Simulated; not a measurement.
## GeS (Pnma), random displacements

The calculation used an electronic-structure code, DFT PBE, scalar-relativistic, plane waves, PAW. Settings: plane waves to 420 eV, k-mesh 4×8×6 (Γ-centred), Gaussian smearing 0.05 eV. No spin polarisation. Energies are free energies at this smearing, counted from the undisturbed cell; pressure is positive in compression.

Zero of the scan (relaxed at this level):

```
Ge S
1.0
    10.78051    0.00000    0.00000
     0.00000    3.66783    0.00000
     0.00000    0.00000    4.45042
Ge S
4 4
Cartesian
  1.3573 0.9170 0.6005
  9.4232 2.7509 3.8500
  4.0329 2.7509 2.8257
  6.7476 0.9170 1.6248
  9.1324 0.9170 2.2366
  1.6481 2.7509 2.2138
  7.0384 2.7509 0.0114
  3.7421 0.9170 4.4390
```

The cell holds layers and no dispersion correction was added, so their binding is poorly described.

The atoms are displaced (Å, in the unstrained cell):

| atom | ux | uy | uz |
| --- | --- | --- | --- |
| Ge1 | -0.044 | -0.006 | 0.000 |
| Ge2 | 0.032 | 0.025 | -0.067 |
| Ge3 | 0.028 | 0.078 | 0.013 |
| Ge4 | 0.032 | -0.056 | 0.047 |
| S5 | -0.075 | 0.080 | 0.120 |
| S6 | 0.035 | -0.004 | -0.064 |
| S7 | 0.028 | -0.027 | -0.013 |
| S8 | -0.037 | -0.091 | -0.036 |

Strain (Voigt, engineering shear): (0.0380, -0.0223, 0.0521, -0.0204, -0.1517, 0.0295).

Question: What are the energy change, the stress and the forces?

Answer: ΔE = 85.1 meV/atom; stress (xx, yy, zz, yz, xz, xy; compression positive) (-1.62, 0.62, -1.09, 1.69, 3.93, -0.65) GPa; gap on the mesh 0.64 eV.
```tsv
atom	Fx (eV/Å)	Fy	Fz
Ge1	0.34	-0.07	-0.42
Ge2	-0.17	0.37	1.53
Ge3	-0.34	-0.51	0.66
Ge4	-0.17	0.13	-1.27
S5	0.20	-0.63	-0.90
S6	0.09	0.08	-0.19
S7	0.09	0.10	0.57
S8	-0.04	0.52	0.02
```

Cost: 1 run of about 1.2 core-minutes, on Intel Xeon Processor @ 2.70GHz (shared hosts).